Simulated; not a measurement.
# Be2B (Fm-3m): response to moved atoms and strain

Aim: move atoms of Be2B (Fm-3m) or strain its cell, and read the forces, the stress and the rise in energy.

Computed with an electronic-structure code (DFT PBEsol, scalar-relativistic, plane waves, PAW, unless a step's input says otherwise).

1 further run of the same task is left out (set aside as unsound or not needed).

## 1. The starting structure

It takes space group Fm-3m (No. 225, cubic). Conventional cell: a = 4.554 Å, b = 4.554 Å, c = 4.554 Å, α = 90.00°, β = 90.00°, γ = 90.00°. Around Be (site symmetry -43m) lie 4 B at 1.97 Å. Around B (site symmetry m-3m) lie 8 Be at 1.97 Å.

Structure file:

```
CELL_PARAMETERS angstrom
0.00000 2.27689 2.27689
2.27689 0.00000 2.27689
2.27689 2.27689 0.00000
ATOMIC_POSITIONS crystal
Be 0.25000 0.25000 0.25000
Be 0.75000 0.75000 0.75000
B 0.00000 0.00000 0.00000
```

An earlier run at PBEsol left this cell at 7.869 Å³/atom and -0.06 GPa (12×12×12 mesh).

The changes: atom 1 (Be) moved 0.02 Å along x; strain e4 = -0.01, atoms carried along.

## 2. Atom 1 (Be) moved 0.02 Å along x

input.yaml reads:

```yaml
crystal:
  lattice:
    - [0.0, 2.2768877296, 2.2768877296]
    - [2.2768877296, 0.0, 2.2768877296]
    - [2.2768877296, 2.2768877296, 0.0]
  atoms:
    - { symbol: Be, position: [0.2456080399, 0.2543919601, 0.2543919601] }
    - { symbol: Be, position: [0.75, 0.75, 0.75] }
    - { symbol: B, position: [0.0, 0.0, 0.0] }
basis:
  ecutwfc: 420
  ecutrho_ratio: 4
kpoints:
  mp_grid: { grid: [12, 12, 12] }
hamiltonian:
  xc: pbesol
scf:
  occupations: { method: gaussian, width: 0.05 }
output:
  forces: true
  stress: true
  eigenvalues: true
  write_density: true
  write_potential: true
  elf: true
  volumetric_format: npy
```

Started as:

```console
$ dft run input.yaml --threads 4 --pin off --max-ram 4096MiB --backend cpu --events-out ev --progress --plain --runs-dir out
```

Log, cut to the lines that bear on the results:

```text
Warning: RAYON_NUM_THREADS=4 ignored (pool sized by the plan → 4); use --threads N
[...]
Pseudopotentials: kind: paw
Pseudopotential: Be, paw, valence charge 2, recommended cutoff 420 eV (normal), Be.paw
Pseudopotential: B, paw, valence charge 3, recommended cutoff 420 eV (normal), B.paw
Functional definition: PBEsol
[...]
Crystal: 3 atoms, lattice volume = 23.608 Å³
Basis set: ecut = 420 eV, 459 PW (Γ), exchange–correlation on 48×48×48 points (8 copies of the dense FFT grid, shifted against one another)
Bands: 8, of which v1, the nominal top of the filled ones, is band 4 counted from 1 (3 counted from 0)
Symmetry: 4 space group operations
Space group: Imm2 (ITA 44), of the structure as read, at distance tolerance 2.9e-5 Å
k-points: 280 of 1728 (time reversal used)
[...]
SCF iter   1: F=—  HF=-333.216383 eV  |F-HF|=—  |Δ(HF+E_count)|=         —  Δρ=4.73e-3  dr2=7.53e-3  ethr=1.77e-3  ⟨swp⟩=5.3  Hψ=17403  notcnv=0
[...]
SCF iter   6: F=-333.213601 eV  HF=-333.213601 eV  |F-HF|=2.67e-12  |Δ(HF+E_count)|=  1.54e-11  Δρ=2.28e-7  dr2=9.19e-12  ethr=3.56e-12  ⟨swp⟩=4.9  Hψ=9996  notcnv=0
[...]
SCF converged after 6 iterations
Free energy (F): -333.213601 eV
[...]
E sigma→0 (E₀):  -333.213156 eV
Entropy (-TS):   -0.000891 eV (-0.297 meV/atom)
Fermi energy:    6.925409 eV
[...]
--- Forces (eV/Å), atoms counted from 1 ---
  atom   1  Be    -0.15240361     0.00000000    -0.00000000
  atom   2  Be     0.02610805    -0.00000000     0.00000000
  atom   3  B      0.12629735     0.00000000    -0.00000000
[...]
--- Stress (GPa, compression-positive) ---
        0.051531      -0.000000       0.000000
       -0.000000      -0.076757      -0.506920
        0.000000      -0.506920      -0.076757
  P = ⅓ Tr σ = -0.0340 GPa (-0.340 kbar)
--- Band table (eV; the first three rows and the last of 280) ---
  k-point 0: bands = ["-4.4625", "9.6996", "9.7609", "9.8134", "11.4476", "11.4484", "11.4593", "17.8827"]
[...]
```

Wall time 3.6 s (4 threads of Arm Neoverse N1, shared host); peak memory 0.37 GiB.

This gives: volume 7.869 Å³/atom, pressure -0.03 GPa, metallic.

Forces on the atoms, as numbers:

| atom | x (eV/Å) | y (eV/Å) | z (eV/Å) |
| --- | --- | --- | --- |
| Be1 | -0.152 | 0.000 | 0.000 |
| Be2 | 0.026 | 0.000 | 0.000 |
| B3 | 0.126 | 0.000 | 0.000 |

The maps below are laid out on this run's own conventional cell (a, b, c = 3.220, 3.220, 4.554 Å).

Density in a lattice plane of the grid's cell (edges 3.22 and 4.55 Å, at 0.000 of the third edge), which holds Be and B.

Ten even steps from '0' (0.06 e/Å³) to '9' (0.71 e/Å³):
```
6799754333457998
9998654333456899
8876543222345678
5554432101234455
3333332000233333
1122222101222221
0011122222221110
0000122333221000
0000112333211000
0000112333211000
0000112333211000
0001122333221100
0111122222221111
1122221101122221
3333332000233333
5554432101234455
8876543222345678
9998654333456899
6799754333457997
2599754333457995
```
Columns run along the first of these edges and rows up along the second, over one cell in 16 and 20 even steps from the bottom left corner. Atoms in the plane (fractional): Be at (0.50, 0.25), Be at (0.50, 0.75), B at (0.00, 0.00).

ELF in the same plane.

Values, 12 rows by 8 columns:
```
0.18 0.53 0.79 0.66 0.41 0.66 0.79 0.54
0.69 0.76 0.77 0.30 0.02 0.30 0.76 0.75
0.61 0.62 0.50 0.02 0.00 0.03 0.50 0.62
0.26 0.28 0.26 0.08 0.02 0.08 0.25 0.28
0.06 0.10 0.22 0.37 0.43 0.37 0.22 0.10
0.03 0.06 0.23 0.48 0.58 0.48 0.23 0.06
0.06 0.10 0.22 0.36 0.41 0.36 0.22 0.10
0.27 0.29 0.26 0.07 0.01 0.07 0.26 0.29
0.61 0.62 0.50 0.03 0.00 0.03 0.50 0.62
0.69 0.75 0.76 0.32 0.03 0.31 0.77 0.75
0.18 0.53 0.79 0.66 0.43 0.66 0.79 0.52
0.02 0.22 0.75 0.70 0.56 0.70 0.75 0.22
```
Columns run along the first of these edges and rows up along the second, over one cell in 8 and 12 even steps from the bottom left corner. Atoms in the plane (fractional): Be at (0.50, 0.25), Be at (0.50, 0.75), B at (0.00, 0.00).

Both are smooth fields of the valence electrons: close to the nuclei they are not physical.

Outside the cores ELF peaks at 0.80 on the Be–B line, 1.0 Å from Be; 0.79 on the B–Be line, 1.0 Å from B.

## 3. Strain e4 = -0.01, atoms carried along

input.yaml reads:

```yaml
crystal:
  lattice:
    - [0.0, 2.265503291, 2.265503291]
    - [2.2768877296, -0.0113844386, 2.2768877296]
    - [2.2768877296, 2.2768877296, -0.0113844386]
  atoms:
    - { symbol: Be, position: [0.25, 0.25, 0.25] }
    - { symbol: Be, position: [0.75, 0.75, 0.75] }
    - { symbol: B, position: [0.0, 0.0, 0.0] }
basis:
  ecutwfc: 420
  ecutrho_ratio: 4
kpoints:
  mp_grid: { grid: [12, 12, 12] }
hamiltonian:
  xc: pbesol
scf:
  occupations: { method: gaussian, width: 0.05 }
output:
  forces: true
  stress: true
  eigenvalues: true
```

Started as:

```console
$ dft run input.yaml --threads 4 --pin off --max-ram 4096MiB --backend cpu --events-out ev --progress --plain --runs-dir out
```

Log, cut to the lines that bear on the results:

```text
Warning: RAYON_NUM_THREADS=4 ignored (pool sized by the plan → 4); use --threads N
[...]
Pseudopotentials: kind: paw
Pseudopotential: Be, paw, valence charge 2, recommended cutoff 420 eV (normal), Be.paw
Pseudopotential: B, paw, valence charge 3, recommended cutoff 420 eV (normal), B.paw
Functional definition: PBEsol
[...]
Crystal: 3 atoms, lattice volume = 23.607 Å³
Basis set: ecut = 420 eV, 459 PW (Γ), exchange–correlation on 48×48×48 points (8 copies of the dense FFT grid, shifted against one another)
Bands: 8, of which v1, the nominal top of the filled ones, is band 4 counted from 1 (3 counted from 0)
Symmetry: 8 space group operations
Space group: Immm (ITA 71), of the structure as read, at distance tolerance 2.9e-5 Å
k-points: 280 of 1728
[...]
SCF iter   1: F=—  HF=-333.216729 eV  |F-HF|=—  |Δ(HF+E_count)|=         —  Δρ=4.73e-3  dr2=7.53e-3  ethr=1.77e-3  ⟨swp⟩=5.3  Hψ=17411  notcnv=0
[...]
SCF iter   6: F=-333.213942 eV  HF=-333.213942 eV  |F-HF|=5.68e-14  |Δ(HF+E_count)|=  1.57e-11  Δρ=1.90e-7  dr2=5.05e-12  ethr=2.58e-12  ⟨swp⟩=2.0  Hψ=7585  notcnv=0
[...]
SCF converged after 6 iterations
Free energy (F): -333.213942 eV
[...]
E sigma→0 (E₀):  -333.213532 eV
Entropy (-TS):   -0.000819 eV (-0.273 meV/atom)
Fermi energy:    6.926228 eV
[...]
--- Forces (eV/Å), atoms counted from 1 ---
  atom   1  Be     0.03679956     0.00000000     0.00000000
  atom   2  Be    -0.03679956     0.00000000    -0.00000000
  atom   3  B     -0.00000000    -0.00000000     0.00000000
[...]
--- Stress (GPa, compression-positive) ---
       -0.000660      -0.000000       0.000000
       -0.000000      -0.068286       1.629718
        0.000000       1.629718      -0.068286
  P = ⅓ Tr σ = -0.0457 GPa (-0.457 kbar)
--- Band table (eV; the first three rows and the last of 280) ---
  k-point 0: bands = ["-4.4625", "9.7356", "9.7593", "9.7852", "11.3569", "11.4467", "11.5444", "17.8885"]
[...]
```

Run time: 1.7 s. Hardware: 4 threads of Arm Neoverse N1, shared host; peak memory 0.34 GiB.

In short: volume 7.869 Å³/atom, pressure -0.05 GPa, no gap.

Forces on the atoms, as numbers:

| atom | x (eV/Å) | y (eV/Å) | z (eV/Å) |
| --- | --- | --- | --- |
| Be1 | 0.037 | 0.000 | 0.000 |
| Be2 | -0.037 | 0.000 | 0.000 |

## 4. Results

| change | change of free energy (meV/atom) | largest force (eV/Å) | largest change of stress (GPa) |
| --- | --- | --- | --- |
| atom 1 (Be) moved 0.02 Å along x | 0.51 | 0.152 | 0.51 |
| strain e4 = -0.01, atoms carried along | 0.39 | 0.037 | 1.63 |

Moving atom 1 by 0.02 Å meets a restoring force of 0.152 eV/Å along the move, a force constant of about 7.6 eV/Å². The strain e4 = -0.01 changes that stress component by +1.63 GPa (compression positive), a ratio of 163 GPa; that is a secant over a finite strain with the atoms carried along, not the elastic constant. No change lowers the energy by more than 0.5 meV/atom; other distortions weren't tried.
